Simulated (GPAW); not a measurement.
Crystal: YbAl3.

```
Yb Al
1.0
     4.29210    0.00000    0.00000
     0.00000    4.29210    0.00000
     0.00000    0.00000    4.29210
Yb Al
1 3
Cartesian
  0.0000 0.0000 0.0000
  2.1460 0.0000 2.1460
  2.1460 2.1460 0.0000
  0.0000 2.1460 2.1460
```

The cell comes from a database or a generator and needn't be the stable form of this composition.

Base run:

- Program: GPAW 26.7.0
- Functional: PBE
- Potentials or basis: GPAW PAW data sets (gpaw-data 1.2.1)
- Cutoff: 800 eV
- Basis: pw
- k mesh: 6 × 6 × 6
- Occupations: gaussian, width 0.026 eV
- Spin: collinear spin, ferromagnetic start
- Starting moments: [1.0, 0.0, 0.0, 0.0] μB

Its results: pressure -2.3 GPa; net moment 0.00 μB per cell.

The run is repeated on the same cell with these changes: functional from PBE to r2SCAN; occupations from gaussian, width 0.026 eV to fermi-dirac, width 0.05 eV. What comes out?

Pressure -3.8 GPa; net moment 0.00 μB per cell.

Caveats: one-centre terms of the f shell are cut off; the PAW data sets were made with another functional, which shifts forces and pressure a little (some runs).

Wall times with 4 atoms in the input: PBE single point, 3.8 min; r2SCAN band structure, 16 min. They ran on one thread of Arm Neoverse V2. This isn't a like-for-like benchmark. The hosts were shared, so the times are rough.
